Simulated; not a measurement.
**ScAs: a scan of SCF settings**

Which SCF settings change the result for ScAs, and which only the effort? The default run comes first. The cell (2 atoms) is ScAs in its deposited structure (space group Fm-3m). Source: COD entry 9008711, which need not be the ambient phase.

Method: DFT r2SCAN, PAW, plane waves, scalar-relativistic.

10 further runs of the same task are left out: 3 that didn't finish, 7 set aside as unsound or not needed.

### 1 The structure to begin with

It takes space group Fm-3m (No. 225, cubic). The conventional cell has a = 5.487 Å, b = 5.487 Å, c = 5.487 Å, α = 90.00°, β = 90.00°, γ = 90.00°. Around Sc (site symmetry m-3m) lie 6 As at 2.74 Å. As (site symmetry m-3m) has 6 Sc at 2.74 Å as nearest neighbours.

As a file:

```
CELL_PARAMETERS angstrom
0.00000 2.74350 2.74350
2.74350 0.00000 2.74350
2.74350 2.74350 0.00000
ATOMIC_POSITIONS crystal
Sc 0.00000 0.00000 0.00000
As 0.50000 0.50000 0.50000
```

Atoms are counted from 1 in the order of input.yaml (As2 and so on).

After the default run come: MSR1 mixing, preconditioner Kerker; 2 bands beyond the filled ones; one k-point (Gamma), no switch to direct minimisation; Anderson, β 0.8, history 8, no preconditioner; Broyden, β 0.5, history 4, no preconditioner.

The search for lower states is off throughout, and inputs that name a mixer don't switch to direct minimisation unless they say so. Spin polarisation is off.

### 2 Default SCF settings

input.yaml

```yaml
crystal:
  lattice:
    - [0.0, 2.7435, 2.7435]
    - [2.7435, 0.0, 2.7435]
    - [2.7435, 2.7435, 0.0]
  atoms:
    - { symbol: Sc, position: [0.0, 0.0, 0.0] }
    - { symbol: As, position: [0.5, 0.5, 0.5] }
hamiltonian:
  xc: r2scan
  pseudopotentials: { kind: paw }
basis:
  ecutwfc: 500
kpoints:
  mp_grid: { grid: [7, 7, 7] }
scf:
  occupations: { method: gaussian, width: 0.05 }
  lower_state_search: "off"
output:
  forces: true
  stress: true
  write_density: true
  write_potential: true
  elf: true
  volumetric_format: npy
```

On the command line:

```bash
> dft run input.yaml --threads 2 --pin off --max-ram 5120MiB --backend cpu --events-out ev --progress --plain --runs-dir out
```

What it wrote, cut to the lines that bear on the results:

```text
[...]
Pseudopotentials: kind: paw
Pseudopotential: Sc, paw, valence charge 11, recommended cutoff 500 eV (meta_gga), Sc.paw
Pseudopotential: As, paw, valence charge 15, recommended cutoff 500 eV (meta_gga), As.paw
Functional definition: r2SCAN
[...]
Crystal: 2 atoms, lattice volume = 41.300 Å³
Basis set: ecut = 500 eV, 1067 PW (Γ), exchange–correlation on 120×120×120 points (64 copies of the dense FFT grid, shifted against one another)
Bands: 17, of which v1, the nominal top of the filled ones, is band 13 counted from 1 (12 counted from 0)
Symmetry: 48 space group operations
Space group: Fm-3m (ITA 225), of the structure as read, at distance tolerance 3.5e-5 Å
k-points: 20 of 343
[...]
SCF iter   1: F=-7008.288409 eV  HF=-7008.361582 eV  |F-HF|=7.32e-2  |Δ(HF+E_count)|=         —  Δρ=1.43e-2  dr2=1.41e-1  dr2_τ=9.53e-3  ethr=1.77e-3  ⟨swp⟩=4.7  Hψ=1491  notcnv=0
[...]
SCF iter   8: F=-7008.377347 eV  HF=-7008.377347 eV  |F-HF|=3.46e-11  |Δ(HF+E_count)|=   5.12e-9  Δρ=2.01e-7  dr2=8.97e-12  dr2_τ=2.09e-12  ethr=1.91e-11  ⟨swp⟩=4.0  Hψ=1638  notcnv=0
[...]
SCF converged after 8 iterations
Free energy (F): -7008.377347 eV
[...]
E sigma→0 (E₀):  -7008.376941 eV
Entropy (-TS):   -0.000812 eV (-0.406 meV/atom)
Fermi energy:    10.697874 eV
[...]
--- Forces (eV/Å), atoms counted from 1 ---
  atom   1  Sc    -0.00000000     0.00000000    -0.00000000
  atom   2  As     0.00000000    -0.00000000    -0.00000000
[...]
--- Stress (GPa, compression-positive) ---
       -0.611065       0.000000       0.000000
        0.000000      -0.611065       0.000000
       -0.000000       0.000000      -0.611065
  P = ⅓ Tr σ = -0.6111 GPa (-6.111 kbar)
--- Band table (eV; the first three rows and the last of 20) ---
  k-point 0: bands = ["-40.9377", "-24.3747", "-24.3747", "-24.3575", "-24.3575", "-24.3575", "-18.5407", "-18.5407", "-18.5407", "-1.2584", "11.6850", "11.6850", "11.6850", "12.0774", "12.0774", "12.0774", "12.3788"]
[...]
```

Run time: 2.3 s. Hardware: 2 threads of Arm Neoverse V1, shared host; peak memory 0.43 GiB.

With the default settings (MSR1 mixing, preconditioner none) the run converges in 8 iterations, with no gap on the k-mesh.

The maps below are laid out on this run's own conventional cell (a, b, c = 5.487, 5.487, 5.487 Å).

Density in a lattice plane of the grid's cell (edges 5.49 and 5.49 Å, at 0.000 of the third edge), which holds Sc and As.

Values in e/Å³, 12 rows by 12 columns:
```
 5.12  2.61  0.36  0.22  0.51  2.71  8.84  2.71  0.51  0.22  0.36  2.62
 0.74  0.36  0.12  0.13  0.26  0.51  0.74  0.51  0.26  0.13  0.12  0.36
 0.28  0.22  0.13  0.10  0.13  0.22  0.28  0.22  0.13  0.10  0.13  0.22
 0.74  0.51  0.26  0.13  0.12  0.36  0.74  0.36  0.12  0.13  0.26  0.51
 8.84  2.71  0.51  0.22  0.36  2.61  5.12  2.62  0.36  0.22  0.51  2.71
33.88  8.84  0.74  0.28  0.74  5.12  7.28  5.12  0.74  0.28  0.74  8.84
 8.84  2.71  0.51  0.22  0.36  2.62  5.12  2.61  0.36  0.22  0.51  2.71
 0.74  0.51  0.26  0.13  0.12  0.36  0.74  0.36  0.12  0.13  0.26  0.51
 0.28  0.22  0.13  0.10  0.13  0.22  0.28  0.22  0.13  0.10  0.13  0.22
 0.74  0.36  0.12  0.13  0.26  0.51  0.74  0.51  0.26  0.13  0.12  0.36
 5.12  2.62  0.36  0.22  0.51  2.71  8.84  2.71  0.51  0.22  0.36  2.61
 7.28  5.12  0.74  0.28  0.74  8.84 33.88  8.84  0.74  0.28  0.74  5.12
```
Columns run along the first of these edges and rows up along the second, over one cell in 12 and 12 even steps from the bottom left corner. Atoms in the plane (fractional): Sc at (0.00, 0.00), Sc at (0.50, 0.50), As at (0.00, 0.50), As at (0.50, 0.00).

ELF in the same plane.

Ten even steps from '0' (0.00) to '9' (0.74):
```
469842699852225899624896
998511699976567999611589
764101589999899998510146
221112368999999986321112
666543234566666543234566
999986321112221112368999
899998510146764101589999
567999611589998511699976
225899624896469842699852
324799625983038952699742
225899624896469842699852
567999611589998511699976
899998510146764101589999
999986321112221112368999
666543234566666543234566
221112368999999986321112
764101589999899998510146
998511699976567999611589
469842699852225899624896
038952699742324799625983
```
Columns run along the first of these edges and rows up along the second, over one cell in 24 and 20 even steps from the bottom left corner. Atoms in the plane (fractional): Sc at (0.00, 0.00), Sc at (0.50, 0.50), As at (0.00, 0.50), As at (0.50, 0.00).

Both are smooth fields of the valence electrons: close to the nuclei they are not physical.

Maxima of ELF outside the ion cores: 0.73 beside As, off the lines to its neighbours, 1.1 Å from As; 0.72 on the As–Sc line, 1.2 Å from As.

### 3 MSR1 mixing, preconditioner Kerker

input.yaml, as its differences from that of step 2:

```diff
@@ -18,2 +18,5 @@
   lower_state_search: "off"
+  algorithm: density_mixing
+  max_iter: 30
+  mixing: { algorithm: msr1, preconditioner: kerker }
 output:
@@ -21,5 +24 @@
   stress: true
-  write_density: true
-  write_potential: true
-  elf: true
-  volumetric_format: npy
```

On the command line:

```bash
> dft run input.yaml --threads 2 --pin off --max-ram 5120MiB --backend cpu --events-out ev --progress --plain --runs-dir out
```

What it wrote, cut to the lines that bear on the results:

```text
[... 26 lines as in an earlier run ...]
SCF iter   1: F=-7008.288409 eV  HF=-7008.361582 eV  |F-HF|=7.32e-2  |Δ(HF+E_count)|=         —  Δρ=1.43e-2  dr2=1.41e-1  dr2_τ=9.53e-3  ethr=1.77e-3  ⟨swp⟩=4.7  Hψ=1491  notcnv=0
[...]
SCF iter   8: F=-7008.377347 eV  HF=-7008.377347 eV  |F-HF|=2.45e-9  |Δ(HF+E_count)|=   1.29e-7  Δρ=2.35e-6  dr2=2.70e-9  dr2_τ=5.38e-11  ethr=3.85e-10  ⟨swp⟩=4.0  Hψ=1012  notcnv=0
[...]
SCF converged after 8 iterations
Free energy (F): -7008.377347 eV
[...]
E sigma→0 (E₀):  -7008.376941 eV
Entropy (-TS):   -0.000812 eV (-0.406 meV/atom)
Fermi energy:    10.697854 eV
[... 26 lines left out: energy terms, forces, stress ...]
```

Wall time 1.9 s (2 threads of Arm Neoverse V1, shared host); peak memory 0.42 GiB.

The count stays at 8. Against the default run: the same free energy.

### 4 2 bands beyond the filled ones

input.yaml, as its differences from that of step 3:

```diff
@@ -18,5 +18,4 @@
   lower_state_search: "off"
-  algorithm: density_mixing
+  n_extra_bands: 2
   max_iter: 30
-  mixing: { algorithm: msr1, preconditioner: kerker }
 output:
```

On the command line:

```bash
> dft run input.yaml --threads 2 --pin off --max-ram 5120MiB --backend cpu --events-out ev --progress --plain --runs-dir out
```

What it wrote, cut to the lines that bear on the results:

```text
scf.n_extra_bands = 2 over 13 filled bands (N_el = 26.0): the run solves 15 bands
[... 12 lines as in an earlier run ...]
Bands: 15, of which v1, the nominal top of the filled ones, is band 13 counted from 1 (12 counted from 0)
[... 13 lines as in an earlier run ...]
SCF iter   1: F=-7008.288510 eV  HF=-7008.361588 eV  |F-HF|=7.31e-2  |Δ(HF+E_count)|=         —  Δρ=1.43e-2  dr2=1.41e-1  dr2_τ=9.53e-3  ethr=1.77e-3  ⟨swp⟩=4.2  Hψ=1336  notcnv=0
[...]
SCF iter   7: F=-7008.377347 eV  HF=-7008.377347 eV  |F-HF|=1.84e-9  |Δ(HF+E_count)|=   4.79e-8  Δρ=4.41e-6  dr2=5.71e-9  dr2_τ=4.21e-10  ethr=3.85e-10  ⟨swp⟩=4.0  Hψ=1029  notcnv=0
[...]
SCF converged after 7 iterations
Free energy (F): -7008.377347 eV
[...]
E sigma→0 (E₀):  -7008.376941 eV
Entropy (-TS):   -0.000812 eV (-0.406 meV/atom)
Fermi energy:    10.697883 eV
[... 26 lines left out: energy terms, forces, stress ...]
```

Wall time 1.6 s (2 threads of Arm Neoverse V1, shared host); peak memory 0.41 GiB.

It takes 7 iterations (default 8). Against the default run: the same free energy.

### 5 One k-point (Gamma), no switch to direct minimisation

input.yaml, as its differences from that of step 4:

```diff
@@ -14,3 +14,3 @@
 kpoints:
-  mp_grid: { grid: [7, 7, 7] }
+  mp_grid: { grid: [1, 1, 1] }
 scf:
@@ -18,4 +18,5 @@
   lower_state_search: "off"
-  n_extra_bands: 2
+  algorithm: density_mixing
   max_iter: 30
+  mixing: {}
 output:
```

On the command line:

```bash
> dft run input.yaml --threads 2 --pin off --max-ram 5120MiB --backend cpu --events-out ev --progress --plain --runs-dir out
```

What it wrote, cut to the lines that bear on the results:

```text
[... 15 lines as in an earlier run ...]
k-points: 1
[... 10 lines as in an earlier run ...]
SCF iter   1: F=-6984.511041 eV  HF=-6991.376633 eV  |F-HF|=6.87e0  |Δ(HF+E_count)|=         —  Δρ=1.11e-1  dr2=9.82e0  dr2_τ=2.24e-1  ethr=1.77e-3  ⟨swp⟩=4.0  Hψ=73  notcnv=0
[...]
SCF iter  21: F=-6990.911639 eV  HF=-6990.911639 eV  |F-HF|=2.87e-8  |Δ(HF+E_count)|=  4.07e-10  Δρ=6.78e-6  dr2=3.49e-8  dr2_τ=8.63e-10  ethr=3.85e-10  ⟨swp⟩=3.0  Hψ=38  notcnv=0
[...]
SCF converged after 21 iterations
Free energy (F): -6990.911639 eV
[...]
E sigma→0 (E₀):  -6990.843404 eV
Entropy (-TS):   -0.136470 eV (-68.235 meV/atom)
Fermi energy:    12.334496 eV
[...]
--- Forces (eV/Å), atoms counted from 1 ---
  atom   1  Sc     0.00000000     0.00000000    -0.00000000
  atom   2  As     0.00000000     0.00000000    -0.00000000
[...]
--- Stress (GPa, compression-positive) ---
       61.166694       0.000000       0.000000
        0.000000      61.166694      -0.000000
       -0.000000       0.000000      61.166694
  P = ⅓ Tr σ = 61.1667 GPa (611.667 kbar)
```

It took 1.8 s on 2 threads of Arm Neoverse V1, shared host; peak memory 0.39 GiB.

It takes 21 iterations (default 8). Against the default run: free energy shifted by +8733 meV/atom, pressure 61.2 GPa against -0.6.

Such a setting isn't fit for results; the run shows only what it costs.

### 6 Anderson, β 0.8, history 8, no preconditioner

input.yaml, as its differences from that of step 5:

```diff
@@ -14,3 +14,3 @@
 kpoints:
-  mp_grid: { grid: [1, 1, 1] }
+  mp_grid: { grid: [7, 7, 7] }
 scf:
@@ -20,3 +20,3 @@
   max_iter: 30
-  mixing: {}
+  mixing: { algorithm: anderson, ndim: 8, beta: 0.8, preconditioner: none }
 output:
```

On the command line:

```bash
> dft run input.yaml --threads 2 --pin off --max-ram 5120MiB --backend cpu --events-out ev --progress --plain --runs-dir out
```

What it wrote, cut to the lines that bear on the results:

```text
[... 26 lines as in an earlier run ...]
SCF iter   1: F=-7008.288409 eV  HF=-7008.361582 eV  |F-HF|=7.32e-2  |Δ(HF+E_count)|=         —  Δρ=1.43e-2  dr2=1.41e-1  dr2_τ=9.53e-3  ethr=1.77e-3  ⟨swp⟩=4.7  Hψ=1491  notcnv=0
[...]
SCF iter   7: F=-7008.377347 eV  HF=-7008.377347 eV  |F-HF|=1.01e-8  |Δ(HF+E_count)|=   1.01e-7  Δρ=2.57e-6  dr2=3.09e-9  dr2_τ=8.02e-11  ethr=3.85e-10  ⟨swp⟩=4.0  Hψ=1100  notcnv=0
[...]
SCF converged after 7 iterations
Stability not checked: this state was not tested for a lower state beside it, because the mixer in use, unlike msr1, does not test its closes by its own steps (another_mixer; see scf.mixing.algorithm and scf.lower_state_search)
Free energy (F): -7008.377347 eV
[...]
E sigma→0 (E₀):  -7008.376941 eV
Entropy (-TS):   -0.000812 eV (-0.406 meV/atom)
Fermi energy:    10.697849 eV
[... 26 lines left out: energy terms, forces, stress ...]
```

It took 1.7 s on 2 threads of Arm Neoverse V1, shared host; peak memory 0.42 GiB.

It takes 7 iterations (default 8). Against the default run: the same free energy.

### 7 Broyden, β 0.5, history 4, no preconditioner

input.yaml, as its differences from that of step 6:

```diff
@@ -20,3 +20,3 @@
   max_iter: 30
-  mixing: { algorithm: anderson, ndim: 8, beta: 0.8, preconditioner: none }
+  mixing: { algorithm: broyden, ndim: 4, beta: 0.5, preconditioner: none }
 output:
```

On the command line:

```bash
> dft run input.yaml --threads 2 --pin off --max-ram 5120MiB --backend cpu --events-out ev --progress --plain --runs-dir out
```

What it wrote, cut to the lines that bear on the results:

```text
[... 26 lines as in an earlier run ...]
SCF iter   1: F=-7008.288409 eV  HF=-7008.361582 eV  |F-HF|=7.32e-2  |Δ(HF+E_count)|=         —  Δρ=1.43e-2  dr2=1.41e-1  dr2_τ=9.53e-3  ethr=1.77e-3  ⟨swp⟩=4.7  Hψ=1491  notcnv=0
[...]
SCF iter   7: F=-7008.377347 eV  HF=-7008.377347 eV  |F-HF|=4.67e-9  |Δ(HF+E_count)|=   1.31e-7  Δρ=5.04e-6  dr2=3.33e-9  dr2_τ=4.03e-10  ethr=3.85e-10  ⟨swp⟩=4.0  Hψ=978  notcnv=0
[...]
SCF converged after 7 iterations
[... 1 line as in an earlier run ...]
Free energy (F): -7008.377347 eV
[...]
E sigma→0 (E₀):  -7008.376941 eV
Entropy (-TS):   -0.000812 eV (-0.406 meV/atom)
Fermi energy:    10.697874 eV
[... 26 lines left out: energy terms, forces, stress ...]
```

Wall time 2.7 s (2 threads of Arm Neoverse V1, shared host); peak memory 0.42 GiB.

It takes 7 iterations (default 8). Against the default run: the same free energy.

### 8 Comparison

| step | settings | iterations | time | against the default run |
| --- | --- | --- | --- | --- |
| 2 | default SCF settings | 8 | 2.3 s | reference |
| 3 | MSR1 mixing, preconditioner Kerker | 8 | 1.9 s | the same free energy |
| 4 | 2 bands beyond the filled ones | 7 | 1.6 s | the same free energy |
| 5 | one k-point (Gamma), no switch to direct minimisation | 21 | 1.8 s | free energy shifted by +8733 meV/atom, pressure 61.2 GPa against -0.6 |
| 6 | Anderson, β 0.8, history 8, no preconditioner | 7 | 1.7 s | the same free energy |
| 7 | Broyden, β 0.5, history 4, no preconditioner | 7 | 2.7 s | the same free energy |

Decimal logarithm of the largest residual (eV) by iteration, counted through all cycles of a run:

| iteration | step 2 | step 3 | step 4 | step 5 | step 6 | step 7 |
| --- | --- | --- | --- | --- | --- | --- |
| 1 | -0.9 | -0.9 | -0.9 | 1.0 | -0.9 | -0.9 |
| 2 | -1.3 | -1.7 | -1.3 | 2.1 | -0.4 | -1.3 |
| 3 | -3.0 | -2.7 | -3.0 | -0.1 | -2.8 | -3.1 |
| 4 | -3.4 | -3.7 | -3.4 | 0.9 | -4.4 | -4.0 |
| 5 | -4.0 | -4.7 | -4.0 | 0.9 | -4.9 | -5.6 |
| 6 | -6.6 | -5.8 | -6.6 | 1.8 | -6.8 | -7.0 |
| 8 | -11.0 | -8.6 | - | 0.8 | - | - |
| 10 | - | - | - | -1.1 | - | - |
| 12 | - | - | - | -0.7 | - | - |
| 14 | - | - | - | -1.5 | - | - |
| 16 | - | - | - | -4.0 | - | - |
| 17 | - | - | - | -4.2 | - | - |
| 19 | - | - | - | -4.9 | - | - |
| 21 | - | - | - | -7.5 | - | - |

### 9 What came out

```
                                                              quantity                                                                   value
                                                           default run                                 8 iterations, with no gap on the k-mesh
                  fewest iterations to that state among the runs shown                                      7 (2 bands beyond the filled ones)
                                                 most iterations to it                                  8 (MSR1 mixing, preconditioner Kerker)
           runs that end in another state, among changes of path alone                                                                       0
largest shift of the free energy by occupations, cutoff, mesh or field  +8733 meV/atom (one k-point (Gamma), no switch to direct minimisation)
```

What this shows: The default and the runs that change only the path, 5 in all, end in one state, in 7 to 8 iterations. Occupations, cutoff, mesh and fields change the problem that is solved, not just the path; the largest shift here is that of “one k-point (Gamma), no switch to direct minimisation”. Other settings tried on this cell gave no result: linear mixing, β 0.7, no preconditioner (not converged after 30 iterations, diverges); linear mixing, β 0.1, no preconditioner (not converged after 30 iterations, still settling); linear mixing, β 0.2, Kerker (not converged after 30 iterations, still settling); 0 bands beyond the filled ones (input refused). Counts include iterations that the program adds to test a close, so a difference of one or two ranks nothing. The starting density is a sum of atomic densities corrected by a trained network, so it is already close to self-consistency.
